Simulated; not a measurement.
## Li₂S (Fm-3m), a vibration from a frozen displacement

All numbers below come from DFT r2SCAN, scalar-relativistic, plane waves, PAW. The runs took a 500 eV cutoff, a Γ-centred 8×8×8 mesh and Gaussian smearing (0.05 eV). No spin polarisation. Energies are free energies at this smearing, counted from the undisturbed cell; pressure is positive in compression.

The undisturbed cell (as given, not relaxed at this level; it stands at -0.4 GPa):

```
Li S
1.0
     0.00000    2.85400    2.85400
     2.85400    0.00000    2.85400
     2.85400    2.85400    0.00000
Li S
2 1
Direct
  0.25000 0.25000 0.25000
  0.75000 0.75000 0.75000
  0.00000 0.00000 0.00000
```

Every Li atom is moved by x along the Cartesian unit vector (-0.577, -0.577, -0.577); the cell and all other atoms stay fixed. The cell's volume is 46.49 Å³; the moved atoms weigh 13.880 u together and the others 32.060 u. Some rows repeat others by symmetry and weren't run.

```
  x (Å)  ΔE (meV/cell) total force on the moved atoms along the move (eV/Å) pressure (GPa)
-0.1000          19.26                                                0.3899         -0.1803
-0.0875          14.71                                                0.3391         -0.2272
-0.0750          10.78                                                0.2894         -0.2677
-0.0625           7.47                                                0.2402         -0.3019
-0.0500           4.77                                                0.1914         -0.3299
-0.0375           2.68                                                0.1432         -0.3517
-0.0250           1.19                                                0.0953         -0.3672
-0.0125           0.30                                                0.0475         -0.3765
 0.0000           0.00                                                0.0000         -0.3796
 0.0125           0.30                                               -0.0475         -0.3765
 0.0250           1.19                                               -0.0953         -0.3672
 0.0375           2.68                                               -0.1432         -0.3517
 0.0500           4.77                                               -0.1914         -0.3299
 0.0625           7.47                                               -0.2402         -0.3019
 0.0750          10.78                                               -0.2894         -0.2677
 0.0875          14.71                                               -0.3391         -0.2272
 0.1000          19.26                                               -0.3899         -0.1803
```

Q: What frequency belongs to this motion?

A: The force constant is k = −dF/dx = 3.797 eV/Å², from the parabola through x = -0.0125, 0 and 0.0125. In every cell the moved atoms swing against the rest, so the mass is μ = m₁m₂/(m₁ + m₂) = 9.686 u, and ν̃ = 521.5 cm⁻¹ × √(|k|/μ) = 326 cm⁻¹. To first order in x, and within 1 %, the force on every atom lies along the move and, within each of the two groups, in proportion to the atom's mass, so this is itself a mode at the zone centre of this cell, taken without macroscopic field (the transverse frequency in a polar insulator).

Q: How far does the harmonic law reach?

A: At x = -0.100 Å, kx²/2 = 18.98 meV against the computed 19.26 meV (+1.5 %): the well is still close to harmonic there.

Run times: 8 of the runs behind this (r2SCAN single point; inputs of 3 atoms) took 2.3 to 12 s of wall time each (median 8.6 s), on one thread of Arm Neoverse V1 or Arm Neoverse V2. Launch command: `dft run input.yaml --threads 1 --pin off --max-ram 2560MiB --backend cpu --events-out ev --progress --plain --runs-dir out`. The hosts were shared, and the program was a development build.
